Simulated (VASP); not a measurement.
Slab: MoSe2, a slab with vacuum.

```
CELL_PARAMETERS angstrom
3.32036 0.00000 0.00000
-1.66018 2.87552 0.00000
0.00000 0.00000 17.59125
ATOMIC_POSITIONS crystal
Mo 0.00000 0.00000 0.00000
Se 0.33333 0.66667 0.90599
Se 0.33333 0.66667 0.09401
```

- Program: VASP 6.6.1
- Task: single point
- Functional: PBE
- Potentials or basis: VASP PAW PBE potentials, release 64 (Mo_sv, Se)
- Cutoff: 520 eV
- k mesh: 9 × 9 × 2
- Occupations: fermi-dirac, width 0.05 eV
- Spin: no spin polarisation

On this cell: largest force 0.280 eV/Å; band gap on the k mesh 1.43 eV, direct.

The same run follows on a disturbed copy (atoms moved at random, drawn with an rms of 0.05 Å):

```
Mo Se
1.0
     3.32036    0.00000    0.00000
    -1.66018    2.87552    0.00000
     0.00000    0.00000   17.59125
Mo Se
1 2
Cartesian
  -0.0001 0.0129 0.0116
  -0.0062 1.9033 15.9604
  0.0000 1.8906 1.6204
```

Q: What changes?

A: The energy moves by +14.8 meV/atom; largest force 1.103 eV/Å; band gap on the k mesh 1.39 eV, direct.

Forces in eV/Å, atoms in the order of the input:
```
Mo  -0.055 -0.626 -0.494
Se   0.052  0.244 -0.541
Se   0.003  0.382  1.035
```

A k mesh can miss the band edges.

Run times: of two timed runs behind this (PBE single point; inputs of 3 atoms), the shorter took 4.7 min of wall time and the longer 13 min, on one MPI rank of Intel Xeon Platinum 8375C (Ice Lake). Launch command: `mpirun -np 1 vasp_std > vasp.out`. The hosts were shared with other jobs, which can slow a run.
